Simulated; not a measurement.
# Gd on a Zr site in ZrSiO4, calculated

Level of theory: PBEsol, collinear spin, scalar-relativistic; plane waves to 420 eV (PAW set soft_2), k-mesh 2×2×2.

The relaxed host crystal (Kohn–Sham gap 4.70 eV over the whole zone):

```cif
data_structure
_symmetry_space_group_name_H-M 'P 1'
_symmetry_Int_Tables_number 1
_cell_length_a 5.5514
_cell_length_b 5.5514
_cell_length_c 5.5514
_cell_angle_alpha 106.846
_cell_angle_beta 106.846
_cell_angle_gamma 114.860
_cell_volume 130.82
loop_
_atom_site_label
_atom_site_type_symbol
_atom_site_fract_x
_atom_site_fract_y
_atom_site_fract_z
_atom_site_occupancy
Zr1 Zr 0.00000 0.00000 0.00000 1
Zr2 Zr 0.75000 0.25000 0.50000 1
Si1 Si 0.50000 0.50000 0.00000 1
Si2 Si 0.25000 0.75000 0.50000 1
O1 O 0.13461 0.31898 0.81563 1
O2 O 0.06898 0.75335 0.68437 1
O3 O 0.06898 0.38461 0.31563 1
O4 O 0.50335 0.31898 0.18437 1
O5 O 0.68102 0.49665 0.81563 1
O6 O 0.61539 0.93102 0.68437 1
O7 O 0.24665 0.93102 0.31563 1
O8 O 0.68102 0.86539 0.18437 1
```

Supercell of 36 atoms, rows of the matrix [[0,-1,-1],[1,0,1],[-2,-1,0]] times the cell vectors; Gd on a Zr site at (0.000, 0.000, 0.000) in fractions of the cell above. Atoms are relaxed at the host's cell; charged cells sit in a uniform background. The cell loses 1 of its 6 Zr, so this is a heavily doped crystal.

Q: How does the lattice relax around the defect, and where do the electrons go?

A: Distances from the Gd atom (Å), by shell of the perfect crystal:

```csv
shell,perfect crystal,charge 0,charge -1
4 O,2.13,2.18,2.18
4 O,2.26,2.37,2.40
2 Si,2.99,3.03,3.02
```

```
charge  moment of the cell (μB)  moment on Gd (μB)  4f electrons on Gd  gap of the cell on the mesh (eV)                                carriers
     0                     6.00               6.62                 7.1                              0.00  in a band of the host or near its edge
    -1                     7.00               6.74                 7.1                              4.13                       none in the bands
```

On this mesh the host's own supercell has a gap of 4.73 eV.

The moment on Gd matches Gd3+ (4f7) at charge -1. At charge 0 a carrier lies in a band of the host or at its edge (levels aligned by the semicore states), so it isn't shown to be bound to the defect (semilocal functionals spread carriers too far and can miss a bound one), and no level is taken from that state.

Q: Which charge does the defect take as the Fermi level crosses the gap?

A: No transition between neighbouring charges can be given. Lowest charge for a Fermi level at mid gap: -1, at the conduction band bottom: -1 (among the charges 0, -1). With the Fermi level at the valence band top the state -1 costs 3.42 eV, and 1.07 eV with the Fermi level at mid gap, which lies 2.35 eV above the valence band top; atoms are taken from and to the elements' standard states.

No formation energy is given for the neutral state, since the neutral cell holds a carrier in a band.

Caveats: Gd without a U keeps its half-filled shell, but its 4f levels lie too near the Fermi level; open f or d shells may hold a state above the lowest; semilocal functionals make gaps too small, which shifts levels too; small supercell, so energies and levels can be off by tenths of an eV; the atoms kept the symmetry of the start, so a distorted state could lie lower.

Gd enters the Zr site as Gd3+ and so acts as an acceptor: replacing Zr4+ leaves the crystal one electron short, and charge -1 supplies it, restoring a gap and the full 4f7 moment. The neutral cell's moment of 6.00 μB could be mistaken for Gd4+, but the 4f count stays at 7.1 and the Gd moment barely changes. The missing electron therefore comes mainly from the host valence states, largely O 2p, leaving a hole spin opposed to the 4f shell.

The oxygen cage expands because Gd3+ is larger than Zr4+. The longer Gd–O bonds stretch most, from 2.26 to 2.40 Å at charge -1, probably because they are softer than the short ones.

The cost of 1.07 eV at mid gap applies to elemental reservoirs, not to growth from oxides. In natural zircon, P5+ on Si sites commonly balances trivalent rare earths, but the calculation doesn't test whether such pairing stabilises Gd here.

Cost: 6 of the runs behind this needed 4.3 to 72 s of wall time each (median 26 s), on 8 threads of Arm Neoverse V1. Of these: PBEsol single point (36 atoms), 4.3 s; PBEsol cell relaxation (12 atoms), 16 s; PBEsol relaxation (2 runs, 36 atoms), 37 to 50 s each; PBEsol phonon run, 72 s. Launch command: `dft run input.yaml --threads 8 --pin off --max-ram 16384MiB --backend cpu --events-out ev --progress --plain --runs-dir out`. This isn't a like-for-like benchmark. The machines were shared, so the times are rough. The program was a development build.
